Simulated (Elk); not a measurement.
**AgI under changes of volume**

One of the cells (29.346 Å³/atom); the others are scaled copies at fixed shape and fractional positions:

```xyz
2
Lattice="0.0000 3.0845 3.0845 3.0845 0.0000 3.0845 3.0845 3.0845 0.0000" Properties=species:S:1:pos:R:3 pbc="T T T"
I     3.0845    3.0845    3.0845
Ag    0.0000    0.0000    0.0000
```


```yaml
Program: Elk 11.2.3 (patched build)
Functional: LDA
Potentials_or_basis: APW+lo converged
rgkmax: 10
k_mesh: 8 × 8 × 8
Occupations: fermi-dirac, width 0.05 eV
Spin: no spin polarisation
```

```csv
volume (Å³/atom),energy over the lowest point (meV/atom),gap on the mesh (eV)
27.586,0.00,0.35
28.173,13.51,0.41
28.759,29.49,0.46
29.346,47.62,0.52
29.933,?,?
30.520,89.13,0.61
31.107,111.97,0.65
```

**Question.** What does the run at 29.933 Å³/atom give?

**Answer.** Energy over the lowest point 67.56 meV/atom; gap on the mesh 0.56 eV.

Worked out: A Birch-Murnaghan fit of order 3 (a polynomial in V^(-2/3)) to the other rows has no minimum within the range. It gives 67.60 meV/atom at 29.933 Å³/atom, against the run's 67.56. A parabola through the other rows of the gap, of slope 2.37 eV per unit of ln V there, gives 0.56 eV, against the run's 0.56.

Energies are extrapolated to zero smearing.

Caveats: spin-orbit coupling is left out, which moves the levels of the heavy elements; some core charge leaks from the spheres.

A mesh can miss the band edges.

Cost: 7 timed runs behind this (LDA equation of state; inputs of 2 atoms) took 20 to 28 s of wall time each (median 25 s), on 4 threads of AMD EPYC 7R13 (Zen 3). Launch command: `OMP_NUM_THREADS=4 elk`. The hosts were shared with other jobs, which can slow a run.
